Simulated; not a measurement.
The system is LiBr.

```
Br Li
1.0
     0.00000    2.75065    2.75065
     2.75065    0.00000    2.75065
     2.75065    2.75065    0.00000
Br Li
1 1
Direct
  0.50000 0.50000 0.50000
  0.00000 0.00000 0.00000
```

Base run:

```yaml
Program: an electronic-structure code
Functional: RPBE
Potentials_or_basis: all-electron LAPW, scalar-relativistic
Cutoff: 141 eV (chosen from the basis error)
Basis_error_allowed: 0.001 eV/atom
k_mesh: 8 × 8 × 8
Occupations: gaussian, width 0.02 eV
Spin: no spin polarisation
```

Its results: band gap on the k mesh 5.16 eV, direct; pressure 1.7 GPa.

Q: The run is repeated on the same cell with these changes: functional from RPBE to PBEsol; occupations from gaussian, width 0.02 eV to gaussian, width 0.1 eV. What comes out?

A: Band gap on the k mesh 4.76 eV, direct; pressure -1.3 GPa.

Wall time of the runs with 2 atoms in the input: RPBE single point, 2.9 s; PBEsol single point, 3.3 s. They ran on one thread of Arm Neoverse V1. This isn't a like-for-like benchmark. The hosts were shared, so the times are rough. The program was a development build.
